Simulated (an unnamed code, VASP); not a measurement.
## One calculation of GaP, two programs

The input INCAR:

```
PREC = Accurate
ENCUT = 520
EDIFF = 1E-6
ISMEAR = 0
SIGMA = 0.02
LREAL = F
LASPH = T
NELM = 100
ALGO = Normal
ISIF = 2
LWAVE = F
LCHARG = F
GGA = PS
NBANDS = 26
```

KPOINTS

```
Automatic mesh
0
Gamma
  9 9 4
```

POSCAR

```
GaP
1.0
    3.8417188846      0.0000000000      0.0000000000
   -1.9208594423      3.3270261483      0.0000000000
    0.0000000000      0.0000000000      6.3329327300
Ga P
2 2
Direct
    0.6666666700      0.3333333300      0.5000544900
    0.3333333300      0.6666666700      0.0000544900
    0.6666666700      0.3333333300      0.8739455100
    0.3333333300      0.6666666700      0.4331597818
```

Input for the unnamed code:

```yaml
crystal:
  lattice:
    - [3.8417188846, 0.0, 0.0]
    - [-1.9208594423, 3.3270261483, 0.0]
    - [0.0, 0.0, 6.33293273]
  atoms:
    - { symbol: Ga, position: [0.66666667, 0.33333333, 0.50005449] }
    - { symbol: Ga, position: [0.33333333, 0.66666667, 5.449e-05] }
    - { symbol: P, position: [0.66666667, 0.33333333, 0.87394551] }
    - { symbol: P, position: [0.33333333, 0.66666667, 0.4331597818] }
basis:
  ecutwfc: 420
kpoints:
  mp_grid: { grid: [9, 9, 4] }
hamiltonian:
  xc: pbesol
scf:
  occupations: { method: gaussian, width: 0.02 }
output:
  forces: true
  stress: true
  eigenvalues: true
  populations: true
```

Change from the starting cell: one atom moved.

Alike in both runs: task single point; functional PBEsol; k mesh 9 × 9 × 4; occupations gaussian, width 0.02 eV; no spin polarisation.

```csv
,VASP,unnamed code
version,VASP 6.6.1,unnamed code
potentials or method,"VASP PAW PBE potentials, release 64 (Ga_d, P)","scalar-relativistic, plane waves, PAW"
plane-wave cutoff (eV),520,420
valence electrons in the cell,36,36
```

```csv
,VASP,unnamed code,unnamed code less VASP
gap on the k mesh at the Fermi level (eV),0.85,0.84,-0.004
least direct gap on the mesh (eV),1.33,1.33,-0.001
pressure (GPa),1.6,1.6,+0.08
largest component of the traceless stress (GPa),3.44,3.52,+0.078
rms of the force components (eV/Å),0.886,0.889,+0.0026
```

Atom by atom the forces differ by 0.004 eV/Å (rms over components).

Caveats: the PAW data sets were made with another functional, which shifts forces and pressure a little (VASP); an odd mesh through Γ misses points on the zone boundary, where band edges often lie.

How long it took:

|  | unnamed code | VASP |
| --- | --- | --- |
| wall time | 17 s | not given |
| run on | 1 thread | 1 core |
| processor | not recorded | Intel Xeon Platinum 8375C (Ice Lake) |
| launch command | `dft run input.yaml --threads 1 --pin off --max-ram 1331MiB --backend cpu --events-out ev --progress --plain --runs-dir out` | `mpirun -np 1 vasp_std > vasp.out` |

Each time is that of a single run on a shared host, so it is rough. A run may also have computed things that aren't shown. The unnamed code was a development build.
